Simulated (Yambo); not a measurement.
Here is a Yambo 5.3.0 calculation.

The input optics1.in:

```
optics
chi
Chimod= "HARTREE"
% BndsRnXd
 1 | 33 |
%
NGsBlkXd= 3 Ry
% LongDrXd
 1 | 1 | 0 |
%
% QpntsRXd
 1 | 1 |
%
% EnRngeXd
 0 | 10 | eV
%
% DmRngeXd
 0.3 | 0.3 | eV
%
ETStpsXd= 300
```

scf.in

```
&CONTROL
  calculation = 'scf'
  prefix = 'pwscf'
  outdir = './tmp'
  pseudo_dir = './pseudo'
/
&SYSTEM
  ibrav = 0
  nat = 2
  ntyp = 2
  ecutwfc = 84
  nbnd = 14
  occupations = 'smearing'
  smearing = 'fd'
  degauss = 0.00367493
  force_symmorphic = .true.
/
&ELECTRONS
  conv_thr = 4d-10
  electron_maxstep = 120
  mixing_beta = 0.5
/
ATOMIC_SPECIES
Ba   137.3270 Ba.upf
O     15.9990 O.upf
CELL_PARAMETERS angstrom
   0.0000000000    2.7500000000    2.7500000000
   2.7500000000    0.0000000000    2.7500000000
   2.7500000000    2.7500000000    0.0000000000
ATOMIC_POSITIONS angstrom
Ba     0.0000000000    0.0000000000    0.0000000000
O      2.7500000000    2.7500000000    2.7500000000
K_POINTS automatic
14 14 14 0 0 0
```

nscf.in

```
&CONTROL
  calculation = 'nscf'
  prefix = 'pwscf'
  outdir = './tmp'
  pseudo_dir = './pseudo'
/
&SYSTEM
  ibrav = 0
  nat = 2
  ntyp = 2
  ecutwfc = 84
  nbnd = 33
  occupations = 'fixed'
  force_symmorphic = .true.
/
&ELECTRONS
  conv_thr = 1d-08
  diago_full_acc = .true.
  diago_thr_init = 1d-06
/
ATOMIC_SPECIES
Ba   137.3270 Ba.upf
O     15.9990 O.upf
CELL_PARAMETERS angstrom
   0.0000000000    2.7500000000    2.7500000000
   2.7500000000    0.0000000000    2.7500000000
   2.7500000000    2.7500000000    0.0000000000
ATOMIC_POSITIONS angstrom
Ba     0.0000000000    0.0000000000    0.0000000000
O      2.7500000000    2.7500000000    2.7500000000
K_POINTS automatic
14 14 14 0 0 0
```

Potentials or basis: PseudoDojo 0.4.1 SR PBEsol standard.

Run with:

```sh
$ OMP_NUM_THREADS=1 pw.x -in scf.in > scf.out
$ OMP_NUM_THREADS=1 pw.x -in nscf.in > nscf.out
$ cd tmp/pwscf.save; p2y; mv SAVE ../..; cd ../..
$ OMP_NUM_THREADS=1 yambo
$ OMP_NUM_THREADS=1 yambo -F optics1.in -J optics1 -C optics1_out
```

**Question.** Estimate the absorption peak.

**Answer.** 7.73 eV.

**Question.** Predict the electronic dielectric constant along the field.

**Answer.** 4.12.

**Question.** What does it give for the electronic dielectric constant along the field, independent particles?

**Answer.** 4.55.

**Question.** What does it give for the band gap on the k mesh, mean-field level?

**Answer.** 1.83 eV, direct.

Dielectric function (along the field direction of the input):
| energy (eV) | real part | imaginary part |
| --- | --- | --- |
| 0.27 | 4.13 | 0.13 |
| 0.77 | 4.18 | 0.14 |
| 1.27 | 4.28 | 0.18 |
| 1.77 | 4.47 | 0.28 |
| 2.31 | 4.62 | 0.64 |
| 2.81 | 4.54 | 0.86 |
| 3.31 | 4.54 | 0.97 |
| 3.85 | 4.69 | 1.14 |
| 4.35 | 4.79 | 1.48 |
| 4.85 | 4.81 | 1.89 |
| 5.38 | 4.85 | 2.36 |
| 5.89 | 4.83 | 2.95 |
| 6.39 | 4.31 | 3.93 |
| 6.92 | 3.52 | 4.00 |
| 7.42 | 3.12 | 4.64 |
| 7.93 | 1.56 | 4.82 |
| 8.46 | 0.78 | 3.92 |
| 8.96 | 0.50 | 3.51 |
| 9.46 | 0.01 | 2.94 |
| 10.00 | -0.08 | 2.15 |

Caveat: this release of the barium file is off; these spectra lack excitons; spin-orbit coupling is left out, which moves the levels of the heavy elements. Expect the measured gap to be larger: semilocal functionals such as PBEsol lack the derivative discontinuity.

Time and hardware: the Yambo run behind this (2 atoms in its input) took 77 s (wall time) on one thread of Intel Xeon Platinum 8259CL (Skylake/Cascade Lake). The host was shared with other jobs. The ground-state run before it isn't counted.
